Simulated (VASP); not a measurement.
# Insulator in a finite electric field: does this mistake matter? (k-point parallelism with a finite field)

Each of these inputs has this fault, where another one for the same material works. The last column compares the two results.

| Material | Functional | What happens |
|---|---|---|
| C, Fd-3m (no. 227) | PBE | little changes: ion-clamped dielectric constant along the field within 1 % |
| MgSe, Fm-3m (no. 225) | PBEsol | little changes: ion-clamped dielectric constant along the field within 1 % |
| ZnS, P6_3mc (no. 186) | r2SCAN | little changes: ion-clamped dielectric constant along the field within 1 % |
| MgO, Fm-3m (no. 225) | PBEsol | little changes: ion-clamped dielectric constant along the field within 1 % |

In all the cases run it changes little. For C: the run ends normally, and stays near the working input's results: ion-clamped dielectric constant along the field within 1 %.

The input for C that works:

INCAR:
```
SYSTEM = C
  PREC = Accurate
  ENCUT = 520
  EDIFF = 1E-7
  ISMEAR = 0
  SIGMA = 0.02
  LREAL = .False.
  LASPH = .True.
  ALGO = Normal
  NELM = 120
  LWAVE = .False.
  LCHARG = .False.
  GGA = PE
  EFIELD_PEAD = 0 0 0.01
  KPAR = 1
  IPEAD = 4
```

KPOINTS:
```
Automatic mesh
0
Gamma
  10 10 10
  0 0 0
```

POSCAR:
```
C
1.0
    0.0000000000      1.7854889786      1.7854889786
    1.7854889786      0.0000000000      1.7854889786
    1.7854889786      1.7854889786      0.0000000000
C
2
Direct
    0.7500000000      0.7500000000      0.7500000000
    0.5000000000      0.5000000000      0.5000000000
```

Commands:
```
cat potpaw_PBE.64/C/POTCAR > POTCAR
mpirun -np 2 vasp_std > vasp.out
```

Changes against the working input:
```
- KPAR = 1
+ KPAR = 2
```

Timing: 12 timed runs behind this (inputs of 2 to 4 atoms) took 26 s to 89 min of wall time each (median 2.4 min), on 2 to 4 MPI ranks of various AMD EPYC and Intel Xeon processors. Among them: PBE relaxation (2 atoms), 58 min on 2 MPI ranks; PBEsol relaxation (2 runs, 2 atoms), 57 to 67 min each on 2 MPI ranks; r2SCAN relaxation (4 atoms), 89 min on 4 MPI ranks. The times give a sense of scale, and aren't a controlled comparison. The hosts were shared with other jobs.
